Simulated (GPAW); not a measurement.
# YN (Fm-3m) in GPAW: settings compared, part 2 of 2

GPAW 26.7.0. Earlier steps stand in the parts before.

**4. G0W0 quasiparticle levels, PBEsol**

run.py

```python
import json
import numpy as np
from ase import Atoms
from ase.dft.bandgap import bandgap
from ase.io import write
from gpaw import GPAW, PW, setup_paths
from gpaw.response.g0w0 import G0W0

setup_paths.insert(0, '.')

atoms = Atoms(['Y', 'N'],
              cell=[[0.0, 2.4385, 2.4385],
                    [2.4385, 0.0, 2.4385],
                    [2.4385, 2.4385, 0.0]],
              scaled_positions=[[0.0, 0.0, 0.0],
                                [0.5, 0.5, 0.5]],
              pbc=True)

calc = GPAW(mode=PW(600),
            xc='PBEsol',
            kpts={'size': (4, 4, 4), 'gamma': True},
            occupations={'name': 'fermi-dirac', 'width': 0.001},
            nbands=18,
            convergence={'density': 1e-06},
            maxiter=150,
            txt='gpaw.txt')
atoms.calc = calc
energy = atoms.get_potential_energy()
calc.write('gs.gpw')
write('result.traj', atoms)
print(f'Energy: {energy:.6f} eV')
print('Fermi level:', round(calc.get_fermi_level(), 4), 'eV')
print(f'Gap: {bandgap(calc)[0]:.4f} eV, direct: {bandgap(calc, direct=True)[0]:.4f} eV')

calc.diagonalize_full_hamiltonian(nbands=69)
calc.write('full.gpw', mode='all')

ibz = calc.get_ibz_k_points()
gap, vbm, cbm = bandgap(calc, output=None)
gap, direct, _ = bandgap(calc, direct=True, output=None)
gamma = int(np.abs(ibz).sum(1).argmin())
kpts = sorted({gamma, vbm[1], cbm[1], direct[1]})
gw = G0W0(calc='full.gpw',
          filename='gw',
          ecut=100,
          ecut_extrapolation=True,
          relbands=(-2, 2),
          kpts=kpts,
          integrate_gamma='WS',
          ppa=True)
gw.calculate()
results = {mode: {key: np.asarray(r[key]).tolist() for key in ['f', 'eps', 'vxc', 'exx', 'sigma', 'Z', 'qp', 'sigma_eskn']}
           for mode, r in gw.all_results.items()}
json.dump({'kpts': ibz[kpts].tolist(), 'results': results}, open('gw.json', 'w'))
for mode, r in results.items():
    f, qp = np.array(r['f']), np.array(r['qp'])
    print(mode, 'quasiparticle energies (eV):')
    print(qp.round(3))
    print(mode, 'gap:', round(qp[f < 0.5].min() - qp[f > 0.5].max(), 4), 'eV')
```

Potentials or basis: PAW data sets generated in the run's folder for this functional, pw.

Command:

```bash
$ gpaw-setup -x -f PBEsol N Y
$ OMP_NUM_THREADS=1 python run.py
```

gpaw.txt:

```text
__  _  _
 | _ |_)|_||  |
 |__||  | ||/\| - 26.7.0

Input parameters:
  mode=PW(ecut=600.0),
  convergence={'density': 1e-06},
  kpts=MonkhorstPack(size=(4, 4, 4), gamma=True),
  maxiter=150,
  nbands=18,
  occupations=Occupations(name='fermi-dirac', width=0.001),
  xc=XC(name='PBEsol')

Diagonalizing LCAO Hamiltonian
Converting LCAO to pw mode

               N

       Y

Atoms  # Å, Bohr magnetons
|   | symbol |        x |        y |        z |    initial magnetic moments |
|---|--------|----------|----------|----------|-----------------------------|
| 0 |      Y | 0.000000 | 0.000000 | 0.000000 | ( 0.0000,  0.0000,  0.0000) |
| 1 |      N | 2.438500 | 2.438500 | 2.438500 | ( 0.0000,  0.0000,  0.0000) |

Unit cell  # Å
| periodic |        x |        y |        z |  lengths |    angles |
|----------|----------|----------|----------|----------|-----------|
|      yes | 0.000000 | 2.438500 | 2.438500 | 3.448560 | 60.000000 |
|      yes | 2.438500 | 0.000000 | 2.438500 | 3.448560 | 60.000000 |
[... 194 lines left out ...]
|iter:  10| |  -17.237447c| -7.51c| -4.35 |
|iter:  11| |  -17.237447c| -7.99c| -4.78 |
|iter:  12| |  -17.237447c| -8.79c| -5.92 |
|iter:  13| |  -17.237447c| -9.79c| -6.41c|

Converged in 13 steps
Energy contributions relative to reference atoms: (reference = -93513.408812)

Energy contributions:
  Kinetic:          12.643604
  Coulomb:         -12.678106
  Zero:             -0.303976
  External:          0.000000
  Xc:              -16.898969
  Entropy:          -0.000000
  Spinorbit:         0.000000
  ----------------------------
  Free energy:     -17.237447
  Extrapolated:    -17.237447

dipole moment: (-18.204092, -18.204092, -18.204092)  # |e|*Ang

Fermi level: 8.467
Eigenvalues  # (at kpt = [0.000, 0.000, 0.000])
| band index |      eig [eV] | occ [0-2] |
|------------|---------------|-----------|
|          0 |       -32.294 |     2.000 |
|          1 |       -11.982 |     2.000 |
|          2 |       -11.982 |     2.000 |
|          3 |       -11.982 |     2.000 |
|          4 |        -4.440 |     2.000 |
|          5 |         8.454 |     2.000 |
[... 8 lines left out ...]
|         14 |        19.138 |     0.000 |
|         15 |        31.813 |     0.000 |
|        ... |               |           |
|         17 |        31.813 |     0.000 |

Gap: 0.026 eV
Transition (v -> c):
  (s=0, k=0, n=7, [0.00, 0.00, 0.00]) -> (s=0, k=5, n=8, [0.50, 0.50, 0.00])
Direct/indirect transitions are different
Direct gap: 0.429 eV
Transition at: (s=0, k=5, n=7, [0.50, 0.50, 0.00])
# Writing to gs.gpw (mode='')

Matrix size: 982x982
# Writing to full.gpw (mode='all')
```

stdout:

```text
Energy: -17.237447 eV
Fermi level: 8.4666 eV
Gap: 0.0259 eV, direct: 0.4295 eV
IBZ(<points: 8, symmetries: 48>)
Occupied bands: 8
Calculating eigenvalues:
  k-points: 2
  Bands: 6-9 (inclusive)
HSE06-eigenvalue shifts:
  min: -3.269 eV
  ave: 1.240 eV
  max: 6.495 eV
GW quasiparticle energies (eV):
[[[ 8.039  8.04  12.163 12.163]
  [ 7.597  7.594  8.791 16.38 ]]]
GW gap: 0.7516 eV
```

Hardware: 1 thread of AMD EPYC 7R43 (Zen 3), shared host.

What came out:

- Free energy: -17.2374 eV
- Band gap on the k mesh, mean-field level: 0.03 eV, indirect (least direct gap 0.43 eV)
- Quasiparticle gap: 0.75 eV
- Least direct quasiparticle gap: 1.19 eV

Caveat: the k mesh is coarse (spacing up to 0.56 Å⁻¹), so the values aren't converged; the quasiparticle gap is taken among the few k points that were corrected; the long-wavelength limit can be off by several per cent where d states take part.

**5. G0W0 quasiparticle levels, PBE**

run.py: that of step 4 with these lines changed.

```diff
@@ -5,6 +5,4 @@
 from ase.io import write
-from gpaw import GPAW, PW, setup_paths
+from gpaw import GPAW, PW
 from gpaw.response.g0w0 import G0W0
-
-setup_paths.insert(0, '.')
 
@@ -19,3 +17,3 @@
 calc = GPAW(mode=PW(600),
-            xc='PBEsol',
+            xc='PBE',
             kpts={'size': (4, 4, 4), 'gamma': True},
```

Potentials or basis: GPAW PAW data sets (gpaw-data 1.2.1), pw.

Command:

```bash
$ OMP_NUM_THREADS=1 python run.py
```

gpaw.txt:

```text
__  _  _
 | _ |_)|_||  |
 |__||  | ||/\| - 26.7.0

Input parameters:
  mode=PW(ecut=600.0),
  convergence={'density': 1e-06},
  kpts=MonkhorstPack(size=(4, 4, 4), gamma=True),
  maxiter=150,
  nbands=18,
  occupations=Occupations(name='fermi-dirac', width=0.001),
  xc=XC(name='PBE')

Diagonalizing LCAO Hamiltonian
Converting LCAO to pw mode

               N

       Y

Atoms  # Å, Bohr magnetons
|   | symbol |        x |        y |        z |    initial magnetic moments |
|---|--------|----------|----------|----------|-----------------------------|
| 0 |      Y | 0.000000 | 0.000000 | 0.000000 | ( 0.0000,  0.0000,  0.0000) |
| 1 |      N | 2.438500 | 2.438500 | 2.438500 | ( 0.0000,  0.0000,  0.0000) |

Unit cell  # Å
| periodic |        x |        y |        z |  lengths |    angles |
|----------|----------|----------|----------|----------|-----------|
|      yes | 0.000000 | 2.438500 | 2.438500 | 3.448560 | 60.000000 |
|      yes | 2.438500 | 0.000000 | 2.438500 | 3.448560 | 60.000000 |
|      yes | 2.438500 | 2.438500 | 0.000000 | 3.448560 | 60.000000 |

Number of symmetries: 48
Symmetry operations  # r_c * U_cc + t_c -> r_c
|    | kind |            matrix            |
|----|------|------------------------------|
|  0 |  σ   |  1, 0, 0,  1, 0,-1,  1,-1, 0 |
|  1 |  C2  |  1, 0, 0,  1,-1, 0,  1, 0,-1 |
|  2 |  E   |  1, 0, 0,  0, 1, 0,  0, 0, 1 |
|  3 |  σ   |  1, 0, 0,  0, 0, 1,  0, 1, 0 |
|  4 |  C4  |  1, 0,-1,  1, 0, 0,  1,-1, 0 |
|  5 |  S6  |  1, 0,-1,  1,-1, 0,  1, 0, 0 |
|  6 |  σ   |  1, 0,-1,  0, 1,-1,  0, 0,-1 |
|  7 |  C3  |  1, 0,-1,  0, 0,-1,  0, 1,-1 |
|  8 |  S6  |  1,-1, 0,  1, 0, 0,  1, 0,-1 |
|  9 |  C4  |  1,-1, 0,  1, 0,-1,  1, 0, 0 |
| 10 |  C3  |  1,-1, 0,  0,-1, 1,  0,-1, 0 |
| 11 |  σ   |  1,-1, 0,  0,-1, 0,  0,-1, 1 |
| 12 |  σ   |  0, 1, 0,  1, 0, 0,  0, 0, 1 |
| 13 |  C4  |  0, 1, 0,  0, 1,-1, -1, 1, 0 |
| 14 |  C3  |  0, 1, 0,  0, 0, 1,  1, 0, 0 |
| 15 |  S6  |  0, 1, 0, -1, 1, 0,  0, 1,-1 |
| 16 |  C2  |  0, 1,-1,  1, 0,-1,  0, 0,-1 |
| 17 |  σ   |  0, 1,-1,  0, 1, 0, -1, 1, 0 |
| 18 |  S4  |  0, 1,-1,  0, 0,-1,  1, 0,-1 |
| 19 |  C4  |  0, 1,-1, -1, 1, 0,  0, 1, 0 |
| 20 |  C3  |  0, 0, 1,  1, 0, 0,  0, 1, 0 |
| 21 |  σ   |  0, 0, 1,  0, 1, 0,  1, 0, 0 |
| 22 |  S6  |  0, 0, 1,  0,-1, 1, -1, 0, 1 |
| 23 |  C4  |  0, 0, 1, -1, 0, 1,  0,-1, 1 |
| 24 |  S4  |  0, 0,-1,  1, 0,-1,  0, 1,-1 |
| 25 |  C3  |  0, 0,-1,  0, 1,-1,  1, 0,-1 |
| 26 |  C2  |  0, 0,-1,  0,-1, 0, -1, 0, 0 |
| 27 |  S6  |  0, 0,-1, -1, 0, 0,  0,-1, 0 |
| 28 |  S4  |  0,-1, 1,  1,-1, 0,  0,-1, 0 |
| 29 |  C4  |  0,-1, 1,  0, 0, 1, -1, 0, 1 |
| 30 |  C2  |  0,-1, 1,  0,-1, 0,  1,-1, 0 |
| 31 |  σ   |  0,-1, 1, -1, 0, 1,  0, 0, 1 |
| 32 |  C3  |  0,-1, 0,  1,-1, 0,  0,-1, 1 |
| 33 |  S6  |  0,-1, 0,  0, 0,-1, -1, 0, 0 |
| 34 |  S4  |  0,-1, 0,  0,-1, 1,  1,-1, 0 |
| 35 |  C2  |  0,-1, 0, -1, 0, 0,  0, 0,-1 |
| 36 |  C2  | -1, 1, 0,  0, 1, 0,  0, 1,-1 |
| 37 |  S6  | -1, 1, 0,  0, 1,-1,  0, 1, 0 |
| 38 |  S4  | -1, 1, 0, -1, 0, 1, -1, 0, 0 |
| 39 |  C3  | -1, 1, 0, -1, 0, 0, -1, 0, 1 |
| 40 |  S6  | -1, 0, 1,  0, 0, 1,  0,-1, 1 |
| 41 |  C2  | -1, 0, 1,  0,-1, 1,  0, 0, 1 |
| 42 |  C3  | -1, 0, 1, -1, 1, 0, -1, 0, 0 |
| 43 |  S4  | -1, 0, 1, -1, 0, 0, -1, 1, 0 |
| 44 |  C2  | -1, 0, 0,  0, 0,-1,  0,-1, 0 |
| 45 |  i   | -1, 0, 0,  0,-1, 0,  0, 0,-1 |
| 46 |  σ   | -1, 0, 0, -1, 1, 0, -1, 0, 1 |
| 47 |  C2  | -1, 0, 0, -1, 0, 1, -1, 1, 0 |

BZ-sampling:
  Number of BZ points: 64
  Number of IBZ points: 8

  Monkhorst-Pack size: [4, 4, 4]
  Monkhorst-Pack shift: [0.125, 0.125, 0.125]

K-points  # in reciprocal-cell coordinates
|   |                                coordinates |     weight |
|---|--------------------------------------------|------------|
| 0 | (  0.00000000,   0.00000000,   0.00000000) | 0.01562500 |
| 1 | (  0.25000000,   0.25000000,   0.00000000) | 0.09375000 |
| 2 | (  0.25000000,   0.25000000,   0.25000000) | 0.12500000 |
| 3 | (  0.50000000,   0.25000000,  -0.25000000) | 0.09375000 |
| 4 | (  0.50000000,   0.25000000,   0.25000000) | 0.18750000 |
| 5 | (  0.50000000,   0.50000000,   0.00000000) | 0.04687500 |
| 6 | (  0.50000000,   0.50000000,   0.25000000) | 0.37500000 |
| 7 | (  0.50000000,   0.50000000,   0.50000000) | 0.06250000 |

Plane wave coefficients: 982
Cutoff: 600.0 eV

Spin-components: 1 (collinear spins)
Bands:           18
Projectors:      11
Spin-degeneracy: 2
Datatype:        complex128

Parallelization:
  kpt:    1
  domain: 1
  band:   1

Density:
  Valence electrons: 16.0
  Components: 1
  Grid points: [20 20 20]
  Charge: 0.0  # |e|

Potential:
  Grid points: [20 20 20]

species:
  Y:
    name:    Yttrium
    Z:       39.0
    valence: 11
    core:    28
    charge:  0.0  # [|e|]
    compensation charges:
      type: gauss
      rc: 0.40  # [Å]
      lmax: 2
    cutoffs:
      filter: 2.39  # [Å]
      core: 1.70  # [Å]
    projectors
    | kind |    occ | energy [eV] | rcut [Å] |
    |------|--------|-------------|----------|
    |   4s |  2.000 |     -47.973 |    1.328 |
    |   5s |  2.000 |      -4.101 |    1.328 |
    |   4p |  6.000 |     -27.921 |    1.318 |
    |   5p |  0.000 |      -1.441 |    1.318 |
    |   4d |  1.000 |      -2.517 |    1.286 |
    |    d |        |      24.695 |    1.286 |

    Using partial waves for Y as LCAO basis

  N:
    name:    Nitrogen
    Z:       7.0
    valence: 5
    core:    2
    charge:  0.0  # [|e|]
    compensation charges:
      type: gauss
      rc: 0.18  # [Å]
      lmax: 2
    cutoffs:
      filter: 1.11  # [Å]
      core: 0.96  # [Å]
    projectors
    | kind |    occ | energy [eV] | rcut [Å] |
    |------|--------|-------------|----------|
    |   2s |  2.000 |     -18.583 |    0.603 |
    |   2p |  3.000 |      -7.089 |    0.529 |
    |    s |        |       8.629 |    0.603 |
    |    p |        |      20.123 |    0.529 |
    |    d |        |       0.000 |    0.577 |

    Using partial waves for N as LCAO basis

Reference energy: -93573.105437  # eV

eigensolver:
  PPCG
  Converge bands: occupied
  niter=2

density mixing:
  MSR1-Mixer
  Pratt-step length: 0.05
  Maximum mixing coefficient: 0.75
  Old densities: 10
  SVD Regularization: 0.005
  Good broyden scale: 1.0
  Trust region scale: 1.0
  Backstep threshold: 4.0
  History deletion threshold: 6.0
  Fourier metric: weight=20.0, sigma=0.015

occupation numbers:
  Fermi-Dirac:
    width: 0.0010  # eV

poisson solver:
  ecut: 4800.0  # eV

xc functional:
  name: PBE with 2 nearest neighbor stencil

convergence criteria:
- Maximum integral of absolute [dens]ity change: 1e-06 electrons / valence electron
- Maximum [total energy] change in last 3 cyles: 0.0005 eV / valence electron
- Maximum integral of absolute [eigenst]ate change: 4e-08 eV^2 / valence electron
maximum number of iterations: 150

SCF iterations
|iter     | |      energy | eigst |  dens |
|---------|-|-------------|-------|-------|
|iter:   1| |  -18.432324 | -0.31 |       |
|iter:   2| |  -17.755552 | -2.18 | -0.81 |
|iter:   3| |  -16.362823 | -1.24 | -0.88 |
|iter:   4| |  -16.367861 | -2.51 | -1.49 |
|iter:   5| |  -16.400668 | -2.46 | -1.60 |
|iter:   6| |  -16.366743 | -2.82 | -1.59 |
|iter:   7| |  -16.365194 | -4.04 | -2.29 |
|iter:   8| |  -16.365198c| -5.41 | -3.39 |
|iter:   9| |  -16.365197c| -6.56 | -3.67 |
|iter:  10| |  -16.365196c| -8.08c| -4.10 |
|iter:  11| |  -16.365196c| -7.71c| -4.56 |
|iter:  12| |  -16.365196c| -8.33c| -5.65 |
|iter:  13| |  -16.365196c| -9.47c| -6.18c|

Converged in 13 steps
Energy contributions relative to reference atoms: (reference = -93573.105437)

Energy contributions:
  Kinetic:          14.975241
  Coulomb:         -14.669328
  Zero:             -0.284399
  External:          0.000000
  Xc:              -16.386711
  Entropy:          -0.000000
  Spinorbit:         0.000000
  ----------------------------
  Free energy:     -16.365196
  Extrapolated:    -16.365196

dipole moment: (-18.172835, -18.172835, -18.172835)  # |e|*Ang

Fermi level: 8.689
Eigenvalues  # (at kpt = [0.000, 0.000, 0.000])
| band index |      eig [eV] | occ [0-2] |
|------------|---------------|-----------|
|          0 |       -32.283 |     2.000 |
|          1 |       -11.946 |     2.000 |
|          2 |       -11.946 |     2.000 |
|          3 |       -11.946 |     2.000 |
|          4 |        -4.346 |     2.000 |
|          5 |         8.592 |     2.000 |
[... 8 lines left out ...]
|         14 |        19.431 |     0.000 |
|         15 |        31.932 |     0.000 |
|        ... |               |           |
|         17 |        31.932 |     0.000 |

Gap: 0.118 eV
Transition (v -> c):
  (s=0, k=0, n=7, [0.00, 0.00, 0.00]) -> (s=0, k=5, n=8, [0.50, 0.50, 0.00])
Direct/indirect transitions are different
Direct gap: 0.518 eV
Transition at: (s=0, k=5, n=7, [0.50, 0.50, 0.00])
# Writing to gs.gpw (mode='')

Matrix size: 982x982
# Writing to full.gpw (mode='all')
```

Results:

- Free energy: -16.3652 eV
- Band gap on the k mesh, mean-field level: 0.12 eV, indirect (least direct gap 0.52 eV)
- Quasiparticle gap: 0.65 eV
- Least direct quasiparticle gap: 1.11 eV

Caveat: the k mesh is coarse (spacing up to 0.56 Å⁻¹), so the values aren't converged; the quasiparticle gap is taken among the few k points that were corrected; the long-wavelength limit can be off by several per cent where d states take part. A k mesh can miss the band edges.
